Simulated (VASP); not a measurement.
# EuO (Fm-3m) in VASP: single point with PBE

Aim: the single point of EuO with PBE.

Program: VASP 6.6.1. These are calculated values, not measurements. Logs are shortened: lines on timing, memory, paths and dates and some standing lists are left out, and cuts for length are marked.

**1. The cell of the first run**

Symmetry: Fm-3m, No. 225, cubic system. Conventional cell: a = 5.144 Å, b = 5.144 Å, c = 5.144 Å, α = 90.00°, β = 90.00°, γ = 90.00°. Eu (site symmetry m-3m) has 6 O at 2.57 Å within 3.4 Å. Within 3.4 Å of O (site symmetry m-3m) lie 6 Eu at 2.57 Å.

**2. Single point, PBE**

INCAR

```
ALGO = Normal ; EDIFF = 1E-6
ENCUT = 600 ; GGA = PE
GGA_COMPAT = F ; ISIF = 2
ISMEAR = -1 ; LASPH = T
LCHARG = T ; LELF = T
LMAXMIX = 6 ; LREAL = F
LVHAR = T ; LWAVE = F
NBANDS = 31 ; NELM = 200
PREC = Accurate ; SIGMA = 0.1
```

KPOINTS

```
k-points
0
Gamma
  9 9 9
```

POSCAR

```
EuO
1.0
    0.0000000000      2.5719500000      2.5719500000
    2.5719500000      0.0000000000      2.5719500000
    5.1439000000      5.1439000000      0.0000000000
Eu O
2 2
Direct
    0.0000000000      0.0000000000      0.0000000000
    0.0000000000      0.0000000000      0.5000000000
    0.5000000000      0.5000000000      0.2500000000
    0.5000000000      0.5000000000      0.7500000000
```

Potentials or basis: VASP PAW PBE potentials, release 64 (Eu, O).

Command:

```
$ cat potpaw_PBE.64/Eu/POTCAR potpaw_PBE.64/O/POTCAR > POTCAR
$ mpirun -np 1 vasp_std > vasp.out
```

OUTCAR:

```text
EDIFF = 1E-6
   ENCUT = 600
   GGA = PE
   ISIF = 2
   ISMEAR = -1
   LASPH = T
   LREAL = F
   NELM = 200
   PREC = Accurate

 ion  position               nearest neighbor table
   1  0.000  0.000  0.000-   4 2.57   3 2.57   4 2.57   3 2.57   4 2.57   3 2.57
   2  0.000  0.000  0.500-   3 2.57   3 2.57   4 2.57   3 2.57   4 2.57   4 2.57
   3  0.500  0.500  0.250-   1 2.57   1 2.57   2 2.57   1 2.57   2 2.57   2 2.57
   4  0.500  0.500  0.750-   2 2.57   1 2.57   2 2.57   1 2.57   2 2.57   1 2.57

  LATTYP: Found a trigonal (rhomboedric) cell.
 ALAT       =     6.2999651440
 COS(alpha) =     0.8333333333

  Lattice vectors:

 A1 = (   5.1439000000,   2.5719500000,  -2.5719500000)
 A2 = (   2.5719500000,   2.5719500000,  -5.1439000000)
 A3 = (   2.5719500000,   5.1439000000,  -2.5719500000)

Analysis of symmetry for initial positions (statically):
=====================================================================
 Subroutine PRICEL returns following result:

  LATTYP: Found a face centered cubic cell.
 ALAT       =     5.1439000000

  Lattice vectors:

 A1 = (   0.0000000000,   2.5719500000,   2.5719500000)
 A2 = (   2.5719500000,   0.0000000000,   2.5719500000)
 A3 = (   2.5719500000,   2.5719500000,   0.0000000000)

   2 primitive cells build up your supercell.

 Routine SETGRP: Setting up the symmetry group for a
 trigonal (rhombohedral) supercell.

 Subroutine GETGRP returns: Found 12 space group operations
 (whereof 12 operations were pure point group operations)
 out of a pool of 12 trial point group operations.

The static configuration has the point symmetry D_3d.

Analysis of symmetry for dynamics (positions and initial velocities):
=====================================================================
 Subroutine PRICEL returns following result:

  LATTYP: Found a face centered cubic cell.
 ALAT       =     5.1439000000

  Lattice vectors:

 A1 = (   0.0000000000,   2.5719500000,   2.5719500000)
 A2 = (   2.5719500000,   0.0000000000,   2.5719500000)
 A3 = (   2.5719500000,   2.5719500000,   0.0000000000)

   2 primitive cells build up your supercell.

 Routine SETGRP: Setting up the symmetry group for a
 trigonal (rhombohedral) supercell.

 Subroutine GETGRP returns: Found 12 space group operations
 (whereof 12 operations were pure point group operations)
 out of a pool of 12 trial point group operations.

The dynamic configuration has the point symmetry D_3d.

 Subroutine INISYM returns: Found 12 space group operations
 (whereof 12 operations are pure point group operations),
 and found     2 'primitive' translations

----------------------------------------------------------------------------------------

                                     Primitive cell

  volume of cell :      34.0265

  direct lattice vectors                    reciprocal lattice vectors
     0.000000000  2.571950000  2.571950000    -0.194405023  0.194405023  0.194405023
     2.571950000  0.000000000  2.571950000     0.194405023 -0.194405023  0.194405023
     2.571950000  2.571950000  0.000000000     0.194405023  0.194405023 -0.194405023

  length of vectors
     3.637286572  3.637286572  3.637286572     0.336719378  0.336719378  0.336719378

  position of ions in fractional coordinates (direct lattice)
     0.000000000  0.000000000  0.000000000
     0.500000000  0.500000000  0.500000000

  ion indices of the primitive-cell ions
   primitive index   ion index
                 1           1
                 2           3

----------------------------------------------------------------------------------------

 KPOINTS: k-points

Automatic generation of k-mesh.
 Grid dimensions read from file:
 generate k-points for:    9    9    9

 Generating k-lattice:

  Cartesian coordinates                     Fractional coordinates (reciprocal lattice)
    -0.021600558  0.021600558  0.021600558     0.111111111  0.000000000  0.000000000
     0.021600558 -0.021600558  0.021600558     0.000000000  0.111111111  0.000000000
     0.010800279  0.010800279 -0.010800279     0.000000000  0.000000000  0.111111111

  Length of vectors
     0.037413264  0.037413264  0.018706632

  Shift w.r.t. Gamma in fractional coordinates (k-lattice)
     0.000000000  0.000000000  0.000000000

 Subroutine IBZKPT returns following result:
 ===========================================

 Found     85 irreducible k-points:

 Following reciprocal coordinates:
            Coordinates               Weight
  0.000000  0.000000  0.000000      1.000000
  0.111111  0.000000  0.000000      6.000000
  0.222222  0.000000  0.000000      6.000000
  0.333333  0.000000  0.000000      6.000000
  0.444444  0.000000  0.000000      6.000000
  0.111111  0.111111  0.000000      6.000000
[... 16 lines left out ...]
 -0.333333  0.333333  0.000000      6.000000
  0.444444  0.444444  0.000000      6.000000
 [... further k-points ...]
   k-points           NKPTS =     85   k-points in BZ     NKDIM =     85   number of bands    NBANDS=     31
   number of dos      NEDOS =    301   number of ions     NIONS =      4
   total plane-waves  NPLWV =  54000
   dimension x,y,z NGX =    30 NGY =   30 NGZ =   60
   dimension x,y,z NGXF=    60 NGYF=   60 NGZF=  120
   ions per type =               2   2
   NGX,Y,Z   is equivalent  to a cutoff of  13.71, 13.71, 13.71 a.u.
   NGXF,Y,Z  is equivalent  to a cutoff of  27.42, 27.42, 27.42 a.u.
 SYSTEM =  unknown system
   PREC   = accura    normal or accurate (medium, high low for compatibility)
   ISTART =      0    job   : 0-new  1-cont  2-samecut
   ICHARG =      2    charge: 1-file 2-atom 10-const
   ISPIN  =      1    spin polarized calculation?
   LNONCOLLINEAR =      F non collinear calculations
   LSORBIT =      F    spin-orbit coupling
   LASPH  =      T    aspherical Exc in radial PAW
   ENCUT  =  600.0 eV  44.10 Ry    6.64 a.u.   7.26  7.26 14.53*2*pi/ulx,y,z
   NELM   =    200;   NELMIN=  2; NELMDL= -5     # of ELM steps
   EDIFF  = 0.1E-05   stopping-criterion for ELM
   LREAL  =      F    real-space projection
   EDIFFG = 0.1E-04   stopping-criterion for IOM
   NSW    =      0    number of steps for IOM
   IBRION =     -1    ionic relax: 0-MD 1-quasi-New 2-CG
   NFREE  =      0    steps in history (QN), initial steepest desc. (CG)
   ISIF   =      2    stress and relaxation
   ISYM   =      2    0-nonsym 1-usesym 2-fastsym
   POTIM  = 0.5000    time-step for ionic-motion
   TEBEG  =    0.0;   TEEND  =   0.0 temperature during run
   PSTRESS=    0.0 pullay stress
   NELECT =      46.0000    total number of electrons
   NUPDOWN=      -1.0000    fix difference up-down
   EMIN   =  10.00;   EMAX   =-10.00  energy-range for DOS
   EFERMI =   0.00;   METHOD = LEGACY
   ISMEAR =    -1;   SIGMA  =   0.10  broadening in eV -4-tet -1-fermi 0-gaus
   EFERMI_NEDOS =   21; number of points for ismear=-14 and -15
   IALGO  =     38    algorithm
   IMIX   =      4    mixing-type and parameters
     AMIX     =   0.40;   BMIX     =  1.00
     AMIX_MAG =   1.60;   BMIX_MAG =  1.00
  volume/ion in A,a.u.               =      17.01       114.81
  Fermi-wavevector in a.u.,A,eV,Ry     =   1.436740  2.715045 28.085452  2.064223
  Thomas-Fermi vector in A             =   2.555895
   LORBIT       =      0    0 simple, 1 ext, 2 COOP (PROOUT), +10 PAW based schemes
   GGA     = PE    functional components
   LHFCALC =     F    Hartree Fock is set to
   AEXX    =    0.0000 exact exchange contribution
   IVDW    =     0    specifies the selected vdW correction
   LEPSILON=     F    determine dielectric tensor
   LRPA    =     F    only Hartree local field effects (RPA)
 non-spin polarized calculation
  energy-cutoff  :      600.00
  volume of cell :       68.05
 maximum number of plane-waves:      2298
 NGX is ok and might be reduce to    30
   NGX = 15   NGY = 15   NGZ = 29

 number of electron      45.9999998 magnetization

 Free energy of the ion-electron system (eV)
  ---------------------------------------------------
  ext. energy  EPLUGINS =         0.00000000
  ---------------------------------------------------
  free energy    TOTEN  =       -30.93664429 eV

  energy without entropy =      -29.43577177  energy(sigma->0) =      -30.18620803

 E-fermi :   4.6825     XC(G=0): -11.0290

 val. band max:        4.6825054322   @ k =  -0.1111   0.4444   0.1111
 cond. band min:       4.6825235186   @ k =   0.4444   0.1111   0.1111
 fundamental gap:      0.0000180864
 Fermi energy:         4.6825219620

 k-point     1 :       0.0000    0.0000    0.0000
  band No.  band energies     occupation
      1     -36.3339      2.00000
      2     -36.2389      2.00000
      3     -16.7088      2.00000
      4     -14.9407      2.00000
      5     -14.9407      2.00000
      6     -14.8545      2.00000
[... 23 lines left out ...]
     30       5.0325      0.05863
     31       5.0325      0.05863

 k-point     2 :       0.1111    0.0000    0.0000
  band No.  band energies     occupation
      1     -36.3229      2.00000
      2     -36.2356      2.00000
      3     -16.6080      2.00000
      4     -15.3167      2.00000
      5     -15.0200      2.00000
      6     -14.9723      2.00000
[... 23 lines left out ...]
     30       4.9688      0.10807
     31       5.2758      0.00529

 k-point     3 :       0.2222    0.0000    0.0000
  band No.  band energies     occupation
      1     -36.2949      2.00000
      2     -36.2270      2.00000
      3     -16.3254      2.00000
      4     -15.9315      2.00000
      5     -15.2082      2.00000
      6     -15.0508      2.00000
[... 23 lines left out ...]
     30       4.8605      0.28856
     31       6.1809      0.00000

 k-point     4 :       0.3333    0.0000    0.0000
  band No.  band energies     occupation
      1     -36.2629      2.00000
      2     -36.2172      2.00000
      3     -16.4131      2.00000
      4     -15.9462      2.00000
      5     -15.3700      2.00000
      6     -15.1379      2.00000
[... 23 lines left out ...]
     30       4.8901      0.22298
     31       5.2608      0.00614

 k-point     5 :       0.4444    0.0000    0.0000
  band No.  band energies     occupation
      1     -36.2418      2.00000
      2     -36.2108      2.00000
      3     -16.6750      2.00000
      4     -15.7569      2.00000
      5     -15.2627      2.00000
      6     -15.1935      2.00000
[... 23 lines left out ...]
     30       4.9458      0.13414
     31       4.9736      0.10325
[... 542 lines left out ...]
     30       4.9217      0.16766
     31       5.1063      0.02847

 k-point    22 :      -0.4444    0.3333    0.0000
  band No.  band energies     occupation
      1     -36.2268      2.00000
      2     -36.2138      2.00000
      3     -16.4218      2.00000
      4     -15.9669      2.00000
      5     -15.4889      2.00000
      6     -15.1848      2.00000
[... 23 lines left out ...]
     30       4.8570      0.29743
     31       5.5347      0.00040

 k-point    23 :      -0.3333    0.3333    0.0000
  band No.  band energies     occupation
      1     -36.2166      2.00000
      2     -36.2166      2.00000
      3     -16.1737      2.00000
      4     -16.1474      2.00000
      5     -15.4978      2.00000
      6     -15.3546      2.00000
[... 23 lines left out ...]
     30       4.8080      0.44374
     31       6.4633      0.00000

 k-point    24 :       0.4444    0.4444    0.0000
  band No.  band energies     occupation
      1     -36.2390      2.00000
      2     -36.2136      2.00000
      3     -16.6726      2.00000
      4     -15.7924      2.00000
      5     -15.1909      2.00000
      6     -15.1909      2.00000
[... 23 lines left out ...]
     30       4.9543      0.12383
     31       4.9544      0.12374

 [... further k-points ...]

------------------------ aborting loop because EDIFF is reached ----------------------------------------

  FORCE on cell =-STRESS in cart. coord.  units (eV):
  Direction    XX          YY          ZZ          XY          YZ          ZX
  --------------------------------------------------------------------------------------
  -------------------------------------------------------------------------------------
  Total       -5.9139375     -5.9139375     -5.9139375     -0.0003265      0.0003265      0.0003265
  in kB     -139.2322226   -139.2322226   -139.2322226     -0.0076857      0.0076857      0.0076857
  external PRESSURE =    -139.2322226 kB  Pullay stress =       0.0000000 kB

 VOLUME and BASIS-vectors are now :
 -----------------------------------------------------------------------------
  energy-cutoff  :      600.00
  volume of cell :       68.05
      direct lattice vectors                 reciprocal lattice vectors
     0.000000000  2.571950000  2.571950000    -0.194405023  0.194405023  0.194405023
     2.571950000  0.000000000  2.571950000     0.194405023 -0.194405023  0.194405023
     5.143900000  5.143900000  0.000000000     0.097202512  0.097202512 -0.097202512

 POSITION                                       TOTAL-FORCE (eV/Angst)
 -----------------------------------------------------------------------------------
      0.00000      0.00000      0.00000        -0.000000     -0.000000     -0.000000
      2.57195      2.57195      0.00000        -0.000000     -0.000000     -0.000000
      2.57195      2.57195      2.57195         0.000000      0.000000     -0.000000
      5.14390      5.14390      2.57195         0.000000      0.000000      0.000000
 -----------------------------------------------------------------------------------
    total drift:                                0.000000      0.000000      0.000000

  FREE ENERGIE OF THE ION-ELECTRON SYSTEM (eV)
  ---------------------------------------------------
  free  energy   TOTEN  =       -30.9366442900 eV

  energy  without entropy=      -29.4357717742  energy(sigma->0) =      -30.18620803
```

Wall time 52 min (1 thread of Intel Xeon 8259CL, shared host); peak memory 0.39 GiB.

What came out:

- Free energy: -30.9366 eV
- Pressure: -13.9 GPa
- Band gap on the k mesh: zero (bands 23 and 24 overlap by 0.14 eV)

Levels at points of the mesh, in eV from the Fermi level:
| k point | band 19 | band 20 | band 21 | band 22 | band 23 | band 24 | band 25 | band 26 | band 27 | band 28 |
| --- | --- | --- | --- | --- | --- | --- | --- | --- | --- | --- |
| (0.00, 0.00, 0.00) | -0.13 | -0.13 | -0.05 | 0.07 | 0.07 | 0.11 | 0.12 | 0.12 | 0.12 | 0.12 |

Caveat: the highest band is partly filled, so the run has too few bands; the cell stands under tension; spin-orbit coupling is left out, which moves the levels of the heavy elements; the run has no spin polarisation; semilocal functionals describe open f shells poorly, which spoils levels, moments and volumes. Spin polarisation is off, so any magnetic state and its effect on volume and gap are missing.
